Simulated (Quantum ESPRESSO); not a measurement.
# ZrIr under changes of volume

One of the cells (18.264 Å³/atom); the others are scaled copies at fixed shape and fractional positions:

```xyz
2
Lattice="3.3180 0.0000 0.0000 0.0000 3.3180 0.0000 0.0000 0.0000 3.3180" Properties=species:S:1:pos:R:3 pbc="T T T"
Ir    0.0000    0.0000    0.0000
Zr    1.6590    1.6590    1.6590
```

| Item | Value |
| --- | --- |
| Program | Quantum ESPRESSO 7.5 |
| Functional | PBE |
| Potentials or basis | SSSP 1.3 efficiency PBE |
| Cutoff | 748 eV |
| Density cutoff | 5987 eV |
| k mesh | 8 × 8 × 8 |
| Occupations | fermi-dirac, width 0.05 eV |
| Spin | no spin polarisation |

```csv
volume (Å³/atom),energy over the lowest point (meV/atom),pressure (GPa)
17.168,26.52,10.0
17.534,8.19,5.4
17.899,0.00,1.2
18.264,0.87,-2.6
18.629,9.95,-6.1
18.995,26.50,-9.2
19.360,?,?
```

Task: What does the run at 19.360 Å³/atom give?

Result: Energy over the lowest point 49.77 meV/atom; pressure -12.0 GPa.

Worked out: A Birch-Murnaghan fit of order 3 (a polynomial in V^(-2/3)) to the other rows has its minimum at 18.04 Å³/atom with B0 = V·E''(V) = 189 GPa and B' = 4.0. It gives 49.71 meV/atom at 19.360 Å³/atom, against the run's 49.77, and -dE/dV = -11.6 GPa, against -12.0.

Energies are extrapolated to zero smearing.

Time and hardware: 7 timed runs behind this (PBE single point; inputs of 2 atoms) needed 30 to 34 s of wall time each (median 32 s), on one thread of Arm Neoverse V1. Launch command: `OMP_NUM_THREADS=1 pw.x -in pw.in > pw.out`. The hosts were shared with other jobs.
